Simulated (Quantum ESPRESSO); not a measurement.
Input of a Quantum ESPRESSO 7.5 run:

Contents of pw.in:

```
&CONTROL
  calculation = 'scf'
  prefix = 'pwscf'
  outdir = './tmp'
  pseudo_dir = './pseudo'
  tprnfor = .true.
  tstress = .true.
  disk_io = 'low'
/
&SYSTEM
  ibrav = 0
  A = 4.35577777
  nat = 2
  ntyp = 2
  ecutwfc = 70
  nbnd = 22
  input_dft = 'rpbe'
  occupations = 'smearing'
  smearing = 'fd'
  degauss = 0.00367493
/
&ELECTRONS
  conv_thr = 4d-10
  electron_maxstep = 120
  mixing_beta = 0.5
/
ATOMIC_SPECIES
Te   127.6000 Te_ONCV_PBE-1.2.upf
In   114.8180 In_ONCV_PBE-1.2.upf
CELL_PARAMETERS alat
   0.0000000000    0.7071067815    0.7071067815
   0.7071067815    0.0000000000    0.7071067815
   0.7071067815    0.7071067815    0.0000000000
ATOMIC_POSITIONS alat
Te     0.7071067815    0.7071067815    0.7071067815
In     0.0000000000    0.0000000000    0.0000000000
K_POINTS automatic
8 8 8 0 0 0
```

File bands.in:

```
&CONTROL
  calculation = 'bands'
  prefix = 'pwscf'
  outdir = './tmp'
  pseudo_dir = './pseudo'
  disk_io = 'low'
  verbosity = 'high'
/
&SYSTEM
  ibrav = 0
  A = 4.35577777
  nat = 2
  ntyp = 2
  ecutwfc = 70
  nbnd = 22
  input_dft = 'rpbe'
  occupations = 'smearing'
  smearing = 'fd'
  degauss = 0.00367493
/
&ELECTRONS
  conv_thr = 1d-08
  electron_maxstep = 120
  mixing_beta = 0.5
  diago_full_acc = .true.
  startingwfc = 'random'
/
ATOMIC_SPECIES
Te   127.6000 Te_ONCV_PBE-1.2.upf
In   114.8180 In_ONCV_PBE-1.2.upf
CELL_PARAMETERS alat
   0.0000000000    0.7071067815    0.7071067815
   0.7071067815    0.0000000000    0.7071067815
   0.7071067815    0.7071067815    0.0000000000
ATOMIC_POSITIONS alat
Te     0.7071067815    0.7071067815    0.7071067815
In     0.0000000000    0.0000000000    0.0000000000
K_POINTS crystal
60
 0.0000000000  0.0000000000  0.0000000000 1
 0.0625000000  0.0000000000  0.0625000000 1
 0.1250000000  0.0000000000  0.1250000000 1
 0.1875000000  0.0000000000  0.1875000000 1
 0.2500000000  0.0000000000  0.2500000000 1
 0.3125000000  0.0000000000  0.3125000000 1
 0.3750000000  0.0000000000  0.3750000000 1
 0.4375000000  0.0000000000  0.4375000000 1
 0.5000000000  0.0000000000  0.5000000000 1
 0.5000000000  0.0625000000  0.5625000000 1
 0.5000000000  0.1250000000  0.6250000000 1
 0.5000000000  0.1875000000  0.6875000000 1
 0.5000000000  0.2500000000  0.7500000000 1
 0.4375000000  0.3125000000  0.7500000000 1
 0.3750000000  0.3750000000  0.7500000000 1
 0.3375000000  0.3375000000  0.6750000000 1
 0.3000000000  0.3000000000  0.6000000000 1
 0.2625000000  0.2625000000  0.5250000000 1
 0.2250000000  0.2250000000  0.4500000000 1
 0.1875000000  0.1875000000  0.3750000000 1
 0.1500000000  0.1500000000  0.3000000000 1
 0.1125000000  0.1125000000  0.2250000000 1
 0.0750000000  0.0750000000  0.1500000000 1
 0.0375000000  0.0375000000  0.0750000000 1
 0.0000000000  0.0000000000  0.0000000000 1
 0.0625000000  0.0625000000  0.0625000000 1
 0.1250000000  0.1250000000  0.1250000000 1
 0.1875000000  0.1875000000  0.1875000000 1
 0.2500000000  0.2500000000  0.2500000000 1
 0.3125000000  0.3125000000  0.3125000000 1
 0.3750000000  0.3750000000  0.3750000000 1
 0.4375000000  0.4375000000  0.4375000000 1
 0.5000000000  0.5000000000  0.5000000000 1
 0.5250000000  0.4500000000  0.5250000000 1
 0.5500000000  0.4000000000  0.5500000000 1
 0.5750000000  0.3500000000  0.5750000000 1
 0.6000000000  0.3000000000  0.6000000000 1
 0.6250000000  0.2500000000  0.6250000000 1
 0.5833333333  0.2500000000  0.6666666667 1
 0.5416666667  0.2500000000  0.7083333333 1
 0.5000000000  0.2500000000  0.7500000000 1
 0.5000000000  0.2857142857  0.7142857143 1
 0.5000000000  0.3214285714  0.6785714286 1
 0.5000000000  0.3571428571  0.6428571429 1
 0.5000000000  0.3928571429  0.6071428571 1
 0.5000000000  0.4285714286  0.5714285714 1
 0.5000000000  0.4642857143  0.5357142857 1
 0.5000000000  0.5000000000  0.5000000000 1
 0.4821428571  0.4821428571  0.5357142857 1
 0.4642857143  0.4642857143  0.5714285714 1
 0.4464285714  0.4464285714  0.6071428571 1
 0.4285714286  0.4285714286  0.6428571429 1
 0.4107142857  0.4107142857  0.6785714286 1
 0.3928571429  0.3928571429  0.7142857143 1
 0.3750000000  0.3750000000  0.7500000000 1
 0.6250000000  0.2500000000  0.6250000000 1
 0.5937500000  0.1875000000  0.5937500000 1
 0.5625000000  0.1250000000  0.5625000000 1
 0.5312500000  0.0625000000  0.5312500000 1
 0.5000000000  0.0000000000  0.5000000000 1
```

Potentials or basis: SG15 PBE 1.2.

The run is started by

```bash
$ OMP_NUM_THREADS=1 pw.x -in pw.in > pw.out
$ OMP_NUM_THREADS=1 pw.x -in bands.in > bands.out
```

Question: Predict the pressure.

Answer: 4.9 GPa.

Question: Estimate the band gap on the k mesh.

Answer: None (metal or under the smearing width).

Levels at the corners of the path, in eV from the Fermi level:
```
point  band 13  band 14  band 15  band 16  band 17  band 18
    Γ    -1.76    -1.76    -1.76     5.31     5.31     5.31
    X    -4.08    -3.40    -3.40     2.67     6.88     6.88
    W    -4.56    -4.56     0.21     2.51     5.24     5.24
    K    -4.94    -2.87    -1.53     3.94     4.68     5.77
    Γ    -1.76    -1.76    -1.76     5.31     5.31     5.31
    L    -1.52    -1.52     1.06     1.87     1.87     2.05
    U    -4.94    -2.87    -1.53     3.94     4.68     5.77
    W    -4.56    -4.56     0.21     2.51     5.24     5.24
    L    -1.52    -1.52     1.06     1.87     1.87     2.05
    K    -4.94    -2.87    -1.53     3.94     4.68     5.77
    U    -4.94    -2.87    -1.53     3.94     4.68     5.77
    X    -4.08    -3.40    -3.40     2.67     6.88     6.88
```

Caveat: the potentials were made for another functional, which shifts forces and pressure; spin-orbit coupling is left out, which moves the levels of the heavy elements.

Timing: the RPBE band structure behind this (2 atoms in its input) took 83 s of wall time on one thread of AMD EPYC 7B13 (Zen 3). The host was shared, so the time is rough.
